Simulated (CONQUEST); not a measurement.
## HfTe2 under changes of volume

One of the cells (32.358 Å³/atom); the others are scaled copies at fixed shape and fractional positions:

```xyz
6
Lattice="3.9924 0.0000 0.0000 0.0000 6.9150 0.0000 0.0000 0.0000 7.0324" Properties=species:S:1:pos:R:3 pbc="T T T"
Hf    0.0000    0.0000    0.0000
Hf    1.9962    3.4575    0.0000
Te    0.0000    2.3050    1.7391
Te    1.9962    5.7625    1.7391
Te    0.0000    4.6100    5.2933
Te    1.9962    1.1525    5.2933
```

The cell is a database's computed one.

| Item | Value |
| --- | --- |
| Program | CONQUEST 1.3 |
| Functional | PBEsol |
| Potentials or basis | PseudoDojo NC PBEsol, DZP, grid of 40 × 72 × 72 points |
| k mesh | 7 × 4 × 4 |
| Occupations | fermi-dirac, width 0.05 eV |
| Spin | no spin polarisation |

```tsv
volume (Å³/atom)	energy over the lowest point (meV/atom)	pressure (GPa)	largest force (eV/Å)
30.416	?	?	?
31.063	0.00	0.6	0.550
31.711	0.16	-0.7	0.319
32.358	5.42	-1.9	0.097
33.005	15.33	-3.0	0.105
33.652	29.71	-4.1	0.298
34.299	47.77	-4.8	0.471
```

Q: What does the run at 30.416 Å³/atom give?

A: Energy over the lowest point 5.62 meV/atom; pressure 2.2 GPa; largest force 0.802 eV/Å.

Worked out: A Birch-Murnaghan fit of order 3 (a polynomial in V^(-2/3)) to the other rows has its minimum at 31.37 Å³/atom with B0 = V·E''(V) = 65 GPa and B' = 3.6 at fixed shape and positions, which overstates the stiffness. It gives 5.55 meV/atom at 30.416 Å³/atom, against the run's 5.62, and -dE/dV = 2.1 GPa, against 2.2.

Energies are extrapolated to zero smearing.

Caveats: this functional lacks dispersion, which binds the layers, so the pressure and a relaxed spacing across them are unreliable; the basis of atomic orbitals isn't converged, which shifts pressures, moduli and gaps.

Timing: 7 timed runs behind this (PBEsol equation of state) took 78 to 92 s of wall time each (median 86 s), on one thread of Intel Xeon Platinum 8488C (Sapphire Rapids). Launch command: `OMP_NUM_THREADS=1 Conquest`. The hosts were shared with other jobs.
